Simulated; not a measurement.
# Compressing Co3W: a fit and a missing row

Co3W, Pm-3m, a = 3.565 Å. The structure is a Materials Project entry; whether it is the stable form wasn't checked. The program: r2SCAN, PAW, 500 eV, Γ-centred 12×12×12 mesh on 4 atoms, Gaussian smearing 0.10 eV; collinear spin, largest moment 0.5 μB. Symmetry fixes shape and atoms, so the cell is only scaled; pressure is positive in compression.

```
V (Å³/atom) P (GPa)
      9.965    50.55
     10.305    34.58
     10.644    21.06
     10.984        ?
     11.324     0.00
     11.664    -8.13
     12.003   -14.96
     12.456   -22.39
```

Take V0 = 11.324 Å³/atom, fit the third-order Birch–Murnaghan form to the other rows, and predict the missing pressure.

With the Eulerian strain f = ½[(V0/V)^(2/3) − 1] and y = P/[3f(1 + 2f)^(5/2)], the form is the line y = B0 + 1.5 B0 (B0′ − 4) f. Rows (f, y): 0.04448, 306.1; 0.03244, 303.6; 0.02107, 300.5; -0.00976, 291.7; -0.01904, 288.6; -0.03077, 284.3. Means f = 0.006403, y = 295.80; Σ(Δf)² = 0.004633, ΣΔfΔy = 1.341; the slope is their ratio. y = 293.9 + 289.5 f GPa, so B0 = 293.9 GPa and B0′ = 4 + 2 × (289.5)/(3 × 293.9) = 4.66. At V = 10.984, f = 0.01027, y = 296.87 and P = 9.62 GPa. The run gave 9.64 GPa, so the fit is 0.02 GPa too low, within the rms miss on the fitted rows (0.05 GPa). Note that the largest moment runs from 0.41 to 0.57 μB along the series.

The largest moment runs from 0.41 to 0.57 μB along the series, so B0 and B0′ hold the change of the moment too.

The state reached may not be the lowest one. Spin–orbit coupling is left out, which can shift energies with elements as heavy as these.

Wall-clock times with 4 atoms in the input, where recorded: r2SCAN single point (7 runs), 98 s to 4.2 min each; r2SCAN cell relaxation, 5.1 min. They ran on one thread of AMD EPYC (Zen 3) or Intel Xeon at 2.7 GHz. Launch command: `dft run input.yaml --threads 1 --pin off --max-ram 2560MiB --backend cpu --events-out ev --progress --plain --runs-dir out`. The times give a sense of scale, and aren't a controlled comparison. The hosts were shared, so the times are rough. The program was a development build.
